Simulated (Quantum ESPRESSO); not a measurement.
The system is HgS.

```
Hg S
1.0
     0.00000    2.92585    2.92585
     2.92585    0.00000    2.92585
     2.92585    2.92585    0.00000
Hg S
1 1
Direct
  0.00000 0.00000 0.00000
  0.75000 0.75000 0.75000
```

Measurements of this composition are mostly on another form, of space group No. 152.

Base run:

* Program: Quantum ESPRESSO 7.5
* Functional: PBE
* Potentials or basis: PseudoDojo 0.4 FR PBE standard
* Cutoff: 898 eV
* Density cutoff: 3592 eV
* k mesh: 8 × 8 × 8
* Occupations: fermi-dirac, width 0.05 eV
* Spin: spin-orbit coupling, no magnetisation

Its results: band gap on the k mesh 0.11 eV, direct; pressure 3.5 GPa.

**Question.** The run is repeated on the same cell with these changes: potentials or basis from PseudoDojo 0.4 FR PBE standard to PseudoDojo 0.4.1 SR PBE standard; spin from spin-orbit coupling, no magnetisation to no spin polarisation. What comes out?

**Answer.** Band gap on the k mesh none (metal or under the smearing width); pressure 4.1 GPa.

Caveats: spin-orbit coupling is left out, which moves the levels of the heavy elements (some runs).

Wall time of the runs with 2 atoms in the input: PBE band structure, 84 s; PBE band structure with spin-orbit coupling, 6.7 min. They ran on one thread of Arm Neoverse V1. This isn't a like-for-like benchmark. The hosts were shared, so the times are rough.
